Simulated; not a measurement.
Method: HSE06, scalar-relativistic; no spin polarisation; PAW, 420 eV, Γ-centred 6×6×6 mesh, 0.05 eV Gaussian smearing. The datasets are the program's generated set soft_2.

The calculation on XF3, where X is one element, gave:

```
Space group                                  : I4/mmm (No. 139)
Conventional cell                            : a = 3.854 Å, b = 3.854 Å, c = 6.628 Å, α = 90.00°, β = 90.00°, γ = 90.00°
Volume                                       : 12.31 Å³/atom
Band gap                                     : 7.47 eV
Smallest direct gap                          : 8.03 eV
f electrons (orthogonalised atomic orbitals) : X 0.17
Bulk modulus (Birch–Murnaghan)               : 132 GPa
Pressure derivative B0′                      : 4.9
```

Sites: X on 2a, F on 4d, F on 2b.

Which element is X?
A. La
B. Pr
C. Cs
D. Ba

A. X is La, so the compound is LaF3.

The chain of runs began from a cell from COD that may be a prediction, expanded in volume.

These numbers lack spin–orbit coupling. Pressures of hybrids are less tightly converged.

Wall-clock times with 4 atoms in the input, where recorded: HSE06 fixed-volume relaxation (4 runs), 51 to 79 s each; HSE06 single point, 3.2 min. They ran on 4 threads of Arm Neoverse V1. Each time covers all that its run computed. The hosts were shared, so the times are rough. The program was a development build.
